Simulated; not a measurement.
# Relaxing ScCoC2

These are results of an electronic-structure code, DFT PBE, scalar-relativistic, plane waves, PAW, not measurements. Cutoff 420 eV, Γ-centred k mesh, Gaussian smearing, no spin polarisation in the final step.

This is the end of a relaxation of cell and atoms.

```
Sc Co C
1.0
     3.36439    0.00000    0.00000
     0.00000    3.36439    0.00000
     0.00000    0.00000    7.17369
Sc Co C
2 2 4
Direct
  0.50000 0.00000 0.65335
  0.00000 0.50000 0.34665
  0.50000 0.50000 0.00000
  0.00000 0.00000 0.00000
  0.00000 0.50000 0.85040
  0.50000 0.00000 0.34677
  0.50000 0.00000 0.14960
  0.00000 0.50000 0.65323
```

Energies over the elements count from the elements' standard structures at the same level, with no empirical corrections.

Problem. What space group does it have?

Solution. P4/nmm (No. 129). Conventional cell: a = 3.364 Å, c = 7.174 Å. Sc is coordinated by 1 C at 2.20 Å and 4 C at 2.38 Å (next C at 2.77 Å); Co is coordinated by 4 C at 2.00 Å and 4 Co at 2.38 Å; C on Wyckoff site c (2 atoms of the primitive cell) has 1 C at 1.41 Å; around C on Wyckoff site c (2 atoms of the primitive cell) lie 1 C at 1.41 Å.

Problem. What is its formation energy per atom?

Solution. -0.33 eV/atom.

Problem. Is it a metal?

Solution. Yes, bands cross the Fermi level on the 12×12×6 mesh.

The final run used a 12×12×6 mesh on its 8-atom cell and 0.10 eV smearing. The k mesh leaves about 4 meV/atom of noise in metals.

Cost: 2 runs of about 4.1 core-minutes in all, on Arm Neoverse V1 (shared hosts).